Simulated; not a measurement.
## How the vibrations of ZnPt₃ change with volume

Level of theory: DFT LDA, scalar-relativistic, plane waves, PAW. Settings: 420 eV plane-wave cutoff, Γ-centred 12×12×12 mesh, Fermi-Dirac smearing of 0.15 eV. No spin polarisation. Phonons by linear response, acoustic sum rule imposed.

Relaxed structure:
Space group Pm-3m (No. 221). a = 3.849 Å, b = 3.849 Å, c = 3.849 Å, α = 90.00°, β = 90.00°, γ = 90.00°
```csv
atom,site,symmetry,x,y,z
Zn,1a,m-3m,0.0000,0.0000,0.0000
Pt,3c,4/mm.m,0.0000,0.5000,0.5000
```

In a metal, frequencies depend on the k mesh and the smearing, soft modes most. Spin–orbit coupling is left out, which can shift energies with elements as heavy as these.

Cells at 0.98 and 1.02 times the equilibrium volume were relaxed in shape and atoms as far as symmetry leaves them free; γ = −d ln ν / d ln V, modes matched by rank.

**Question.** Give the optical frequencies at Γ (cm⁻¹) at the three volumes and the mode Grüneisen parameters.

**Answer.**
```csv
0.98 V,V,1.02 V,γ,degeneracy
118,112,106,2.67,3
146,138,129,3.09,3
213,202,192,2.64,3
```

**Question.** What pressures hold the two strained cells, and what bulk modulus follows?

**Answer.** 5.58 GPa at 0.98 V and -4.93 GPa at 1.02 V, so B = −dP/d ln V ≈ 263 GPa.

Wall time of the runs, where recorded: LDA single point (2 runs, 4 atoms), 8.2 to 8.4 s each; LDA cell relaxation (4 atoms), 44 s; LDA phonon run (3 runs), 4.8 to 8.1 min each. They ran on one thread of Arm Neoverse V2. The times give a sense of scale, and aren't a controlled comparison. The hosts were shared, and the program was a development build.
